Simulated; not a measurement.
## FeO: the effect of functional

Crystal: FeO.

```
CELL_PARAMETERS angstrom
-1.61271 1.61271 2.09719
1.61271 -1.61271 2.09719
1.61271 1.61271 -2.09719
ATOMIC_POSITIONS crystal
Fe 0.00000 0.00000 0.00000
O 0.50000 0.50000 0.00000
```

The cell comes from a database or a generator and needn't be the stable form of this composition.

The cell isn't the ideal one: volume scaled by 1.02.

Alike in all runs:

| Item | Value |
| --- | --- |
| Program | unnamed code |
| Task | single point |
| Potentials or basis | all-electron LAPW, scalar-relativistic |
| Basis error allowed | 0.001 eV/atom |
| k mesh | 12 × 12 × 12 |
| Occupations | fermi-dirac, width 0.05 eV |
| Spin | collinear spin, ferromagnetic start |
| Starting moments | [3.0, 0.0] μB |

```csv
functional,cutoff,pressure (GPa)
LDA,370 eV (chosen from the basis error),-24.7
PBEsol,370 eV (chosen from the basis error),?
r2SCAN,371 eV (chosen from the basis error),-14.2
```

**Question.** What does the run with functional PBEsol give?

**Answer.** Pressure -18.6 GPa.

Caveats: a cell with one magnetic atom can't hold antiferromagnetic order, which such compounds often take.

Wall time of the runs with 2 atoms in the input: LDA single point, 9.8 s; PBEsol single point, 10 s; r2SCAN single point, 2.5 min. They ran on 2 threads of AMD EPYC 9R45 (Zen 5). This isn't a like-for-like benchmark. The hosts were shared with other jobs. The program was a development build.
